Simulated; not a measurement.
## Pb: the effect of functional

The system is Pb.

```xyz
2
Lattice="3.0786 -1.7734 0.0000 3.0786 1.7734 0.0000 -2.1433 0.0000 6.1754" Properties=species:S:1:pos:R:3 pbc="T T T"
Pb    4.0372    0.0000    4.4852
Pb   -0.0233    0.0000    1.6903
```

This isn't the form of Pb at room conditions, which is fcc.

The cell isn't the ideal one: volume scaled by 1.04.

Alike in all runs:

| Item | Value |
| --- | --- |
| Program | unnamed code |
| Task | single point |
| Potentials or basis | all-electron LAPW, scalar-relativistic |
| Cutoff | 169 eV (chosen from the basis error) |
| Basis error allowed | 0.001 eV/atom |
| k mesh | 9 × 9 × 5 |
| Occupations | fermi-dirac, width 0.05 eV |
| Spin | no spin polarisation |

```tsv
functional	pressure (GPa)	largest force (eV/Å)
LDA	-4.4	0.24
PBEsol	-3.1	0.20
r2SCAN	?	?
```

**Question.** What does the run with functional r2SCAN give?

**Answer.** Pressure -1.8 GPa; largest force 0.22 eV/Å.

Runs at the PBE level aren't shown here.

Timing: 3 timed runs behind this (inputs of 2 atoms) needed 24 to 30 s of wall time each, on one thread of Intel Xeon Platinum 8488C (Sapphire Rapids). The hosts were shared with other jobs. The program was a development build.
